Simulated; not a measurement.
**Sr₂CoWO₆ single point**

The input, for the program (plane waves, PAW):

```yaml
crystal:
  lattice:
    - [0.0, 3.966036, 3.966036]
    - [3.966036, 0.0, 3.966036]
    - [3.966036, 3.966036, 0.0]
  atoms:
    - { symbol: W, position: [0.0, 0.0, 0.0] }
    - { symbol: Sr, position: [0.25, 0.25, 0.25] }
    - { symbol: Sr, position: [0.75, 0.75, 0.75] }
    - { symbol: O, position: [0.75, 0.25, 0.25] }
    - { symbol: O, position: [0.25, 0.75, 0.25] }
    - { symbol: O, position: [0.25, 0.75, 0.75] }
    - { symbol: O, position: [0.75, 0.25, 0.75] }
    - { symbol: O, position: [0.25, 0.25, 0.75] }
    - { symbol: O, position: [0.75, 0.75, 0.25] }
    - { symbol: Co, position: [0.5, 0.5, 0.5] }
  symmetry: { tolerance: 0.0003 }
kpoints:
  mp_grid: { grid: [7, 7, 7], shift: [0, 0, 0] }
  band_path:
    path:
      - [0.0, 0.0, 0.0]
      - [0.5, 0.0, 0.5]
      - [0.625, 0.25, 0.625]
      - [0.375, 0.375, 0.75]
      - [0.0, 0.0, 0.0]
      - [0.5, 0.5, 0.5]
      - [0.5, 0.25, 0.75]
      - [0.5, 0.0, 0.5]
    npoints: 10
magnetization:
  spin_polarized: false
scf:
  occupations: { method: fermi_dirac }
  lower_state_search: "off"
  max_iter: 200
hamiltonian:
  pseudopotentials: { kind: paw }
  xc: pbe
basis:
  ecutwfc: 420
  fft_grid_basis: typed
output:
  forces: true
  stress: true
  eigenvalues: true
  bader: true
  populations: true
  elf: true
  write_potential: true
  volumetric_format: npy
  dos:
    e_range: [-12, 8]
    de: 0.05
    projected: { site_lists: { Co: [Co], O: [O], Sr: [Sr], W: [W] } }
checkpoint:
  read: saved_state
```

Command:

```sh
dft run input.yaml --threads 1 --pin off --max-ram 2560MiB --backend cpu --events-out ev --progress --plain --runs-dir out
```

The saved state is an earlier solution for the same cell, perhaps on another mesh. 

Parts of the output:

```
Pseudopotentials: kind: paw
Pseudopotential: W, paw, valence charge 14, recommended cutoff 420 eV (normal), W.paw
Pseudopotential: Sr, paw, valence charge 10, recommended cutoff 420 eV (normal), Sr.paw
Pseudopotential: O, paw, valence charge 6, recommended cutoff 420 eV (normal), O.paw
Pseudopotential: Co, paw, valence charge 17, recommended cutoff 420 eV (normal), Co.paw
Functional definition: PBE
  exchange = pbe_x(kappa = kappa, mu = beta*pi^2/3)
  correlation = pbe_c(beta = beta)
Crystal: 10 atoms, lattice volume = 124.767 Å³
Basis set: ecut = 420 eV, 2421 PW (Γ), exchange–correlation on 80×80×80 points (8 copies of the dense FFT grid, shifted against one another)
Bands: 54, of which v1, the nominal top of the filled ones, is band 44 counted from 1 (43 counted from 0)
Symmetry: 48 space group operations
Space group: Fm-3m (ITA 225), of the structure as read, at distance tolerance 1.5e-3 Å
k-points: 20 of 343
Initial density: read from a saved state, or passed on in memory by an earlier SCF of this step, an earlier step, the calling program or the single point that the run made first
Functional: x = pbe(κ = 0.804, μ = 0.2195), c = pbe(β = 0.0667)
SCF iter   1: F=—  Δρ=2.17e-3  dr2=4.88e-3
SCF iter   2: F=—  Δρ=8.14e-4  dr2=9.05e-4
SCF iter   3: F=—  Δρ=1.83e-4  dr2=7.61e-5
SCF iter   4: F=—  Δρ=7.01e-5  dr2=7.66e-6
SCF iter   5: F=—  Δρ=2.36e-5  dr2=1.11e-6
SCF iter   6: F=—  Δρ=1.02e-5  dr2=2.03e-7
SCF iter   7: F=-26011.6486 eV  Δρ=3.21e-6  dr2=7.78e-9
Free energy (F): -26011.6486 eV
Harris-Foulkes:  -26011.6486 eV  (|F-HF|=8.73e-10)
Internal energy: -26011.5320 eV  (E = F + TS)
E sigma→0 (E₀):  -26011.5903 eV
Entropy (-TS):   -0.1166 eV (-11.658 meV/atom)
Fermi energy:    12.4943 eV
--- Per-component energies (eV) ---
  E_band       = -631.0741
  E_kinetic    = 2431.9095
  E_local      = -8060.8361  (includes V_loc(G=0)·N_el)
  E_nonlocal   = 1148.3215
  E_hartree    = 3041.9670
  E_xc         = -1213.6601
  E_vxc        = -1330.7980  (∫ρ·V_xc dr)
  E_paw        = -16412.1417  (= ΣΔE_a)
  E_vpaw       = -903.6124  (= ΣTr[D̂ρ^β])
  E_aug_tail   = 0.0145  (compensation charges beyond the density's cutoff)
  E_ewald      = -6947.1065
  E_smearing   = -0.1166  (= −TS)
--- Forces (eV/Å), atoms counted from 1 ---
  atom   1  W      0.0000     0.0000     0.0000
  atom   2  Sr     0.0000     0.0000     0.0000
  atom   3  Sr     0.0000     0.0000     0.0000
  atom   4  O     -1.2264     0.0000     0.0000
  atom   5  O      0.0000    -1.2264     0.0000
  atom   6  O      1.2264     0.0000     0.0000
  atom   7  O      0.0000     1.2264     0.0000
  atom   8  O      0.0000     0.0000    -1.2264
  atom   9  O      0.0000     0.0000     1.2264
  atom  10  Co     0.0000     0.0000     0.0000
--- Stress (GPa, compression-positive) ---
       -6.5549       0.0000       0.0000
        0.0000      -6.5549       0.0000
        0.0000       0.0000      -6.5549
  P = ⅓ Tr σ = -6.5549 GPa (-65.549 kbar)
--- Löwdin populations: 10 sites ---
  site symbol       q [e]
     0      W     12.4618
     1     Sr      8.2825
     2     Sr      8.2825
     3      O      6.8808
     4      O      6.8808
     5      O      6.8808
     6      O      6.8808
     7      O      6.8808
     8      O      6.8808
     9     Co     15.9831
  spilling = 0.0081 (of n_electrons = 87.0000)
--- Bader charges: 10 sites ---
  site symbol  charge [e]  shift [e]
     0      W      2.7455     0.0023
     1     Sr      1.6141     0.0000
     2     Sr      1.6141     0.0000
     3      O     -1.2103     0.0007
     4      O     -1.2103     0.0007
     5      O     -1.2103     0.0007
     6      O     -1.2103     0.0007
     7      O     -1.2103     0.0007
     8      O     -1.2103     0.0007
     9     Co      1.2880     0.0017
```

Total energies depend on the potentials used, so only differences within one code and one set of settings carry meaning.

Origin: a database entry at a rescaled volume. Caveats: no spin polarisation, so a magnetic state may lie lower.

(1) How long did it run, and on what?

Results:

(1) It took 83 s on 1 thread of Arm Neoverse V2, with other jobs on the host, peak memory 0.55 GiB, starting from a saved density.
